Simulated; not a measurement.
**Polymorphs of Zr**

These are results of an electronic-structure code, DFT PBE, scalar-relativistic, plane waves, PAW, not measurements. All cells share a 420 eV cutoff and Γ-centred k meshes spaced at most 0.3 Å⁻¹ (0.19 for metals, 2π included).

Temperature and zero-point effects are left out. Only the structures computed here compete, so a lower one can exist. The k mesh leaves about 4 meV/atom of noise in metals. No run is spin-polarised.

| # | started from | space group | atoms | V (Å³/atom) | ΔE (meV/atom) | gap on mesh (eV) |
| --- | --- | --- | --- | --- | --- | --- |
| 1 | database cell | P6_3/mmc (No. 194) | 2 | 23.4 | 0 | 0.00 |
| 2 | omega type | P6/mmm (No. 191) | 3 | 23.1 | 0 | 0.00 |
| 3 | database cell | Ibam (No. 72) | 6 | 23.4 | 17 | 0.00 |
| 4 | samarium (9R) type | R-3m (No. 166) | 3 | 23.4 | 26 | 0.00 |
| 5 | database cell | Fm-3m (No. 225) | 1 | 23.2 | 39 | 0.00 |
| 6 | dhcp type | P6_3/mmc (No. 194) | 4 | 23.4 | 48 | 0.00 |
| 7 | sites of a reported O cell, changed | I4/mmm (No. 139) | 1 | 22.9 | 61 | 0.00 |
| 8 | sites of a reported Ga cell, changed | Fddd (No. 70) | 2 | 23.0 | 81 | 0.00 |
| 9 | database cell | Im-3m (No. 229) | 1 | 22.8 | 85 | 0.00 |
| 10 | sites of a reported C cell, changed | R-3m (No. 166) | 4 | 23.6 | 91 | 0.00 |
| 11 | beta-tungsten (A15) type | Pm-3n (No. 223) | 8 | 23.0 | 136 | 0.00 |
| 12 | sites of a reported O cell | R-3m (No. 166) | 2 | 24.1 | 160 | 0.00 |
| 13 | black phosphorus type, changed | Fmmm (No. 69) | 2 | 23.6 | 176 | 0.00 |
| 14 | sites of a reported S cell, changed | R-3 (No. 148) | 6 | 24.7 | 328 | 0.00 |
| 15 | simple hexagonal type | P6/mmm (No. 191) | 1 | 23.9 | 364 | 0.00 |
| 16 | beta-tin type | I4_1/amd (No. 141) | 2 | 23.6 | 487 | 0.00 |
| 17 | sites of a reported K cell, changed | P4/mmm (No. 123) | 5 | 26.0 | 786 | 0.00 |
| 18 | sites of a reported C cell, changed | P6/mmm (No. 191) | 4 | 31.3 | 864 | 0.00 |
| 19 | alpha-boron type, changed | R-3m (No. 166) | 12 | 27.3 | 869 | 0.00 |
| 20 | graphite type, changed | P6_3/mmc (No. 194) | 4 | 26.6 | 1130 | 0.00 |
| 21 | sites of a reported Si cell, changed | Ia-3d (No. 230) | 8 | 25.6 | 1477 | 0.00 |
| 22 | lonsdaleite type, changed | P6/mmm (No. 191) | 2 | 31.7 | 1543 | 0.00 |
| 23 | diamond type | Fd-3m (No. 227) | 2 | 30.9 | 2405 | 0.00 |

The first two are tied within the noise. The first: Space group P6_3/mmc (No. 194), hexagonal, a = 3.232 Å, c = 5.172 Å. Zr is coordinated by 12 Zr at 3.19–3.23 Å.

Space group P6_3/mmc (No. 194). a = 3.232 Å, b = 3.232 Å, c = 5.172 Å, α = 90.00°, β = 90.00°, γ = 120.00°
```
atom  site  symmetry       x       y       z
  Zr    2c      -6m2  0.3333  0.6667  0.2500
```

The second: Space group P6/mmm (No. 191), hexagonal, a = 5.042 Å, c = 3.149 Å. Zr on Wyckoff site a (1 atom of the primitive cell) has 14 Zr at 3.15–3.31 Å; around Zr on Wyckoff site d (2 atoms of the primitive cell) lie 3 Zr at 2.91 Å and 8 Zr at 3.15–3.31 Å.

Timing: 49 of the runs behind this (PBE cell relaxation) needed 3.2 s to 13 min of wall time each (median 35 s), on 1 to 8 threads of various Arm Neoverse and Intel Xeon processors (where recorded). Some hosts were shared with other jobs. The program was a development build.
